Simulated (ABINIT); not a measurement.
The system is InP.

```
CELL_PARAMETERS angstrom
4.16811 0.00000 0.00000
-2.08406 3.60969 0.00000
0.00000 0.00000 6.83999
ATOMIC_POSITIONS crystal
In 0.33333 0.66667 0.00020
In 0.66667 0.33333 0.50020
P 0.33333 0.66667 0.37480
P 0.66667 0.33333 0.87480
```

Measurements of this composition are mostly on another form, of space group No. 216.

Base run:

| Item | Value |
| --- | --- |
| Program | ABINIT 10.8.3 (patched build) |
| Functional | PBEsol |
| Potentials or basis | JTH PAW PBE v2.0 |
| Cutoff | 544 eV |
| k mesh | 6 × 6 × 3 |
| Occupations | fermi-dirac, width 0.05 eV |
| Spin | no spin polarisation |

Its results: band gap on the k mesh 0.54 eV, direct.

The run is repeated on the same cell with these changes: functional from PBEsol to PBE. What comes out?

Band gap on the k mesh 0.64 eV, direct.

Caveats: spin-orbit coupling is left out, which moves the levels of the heavy elements.

Wall-clock times with 4 atoms in the input: PBE single point, 37 s; PBEsol single point, 42 s. They ran on one thread of Arm Neoverse V1. Launch command: `abinit run.abi > log 2>&1`. The times give a sense of scale, and aren't a controlled comparison. The hosts were shared, so the times are rough.
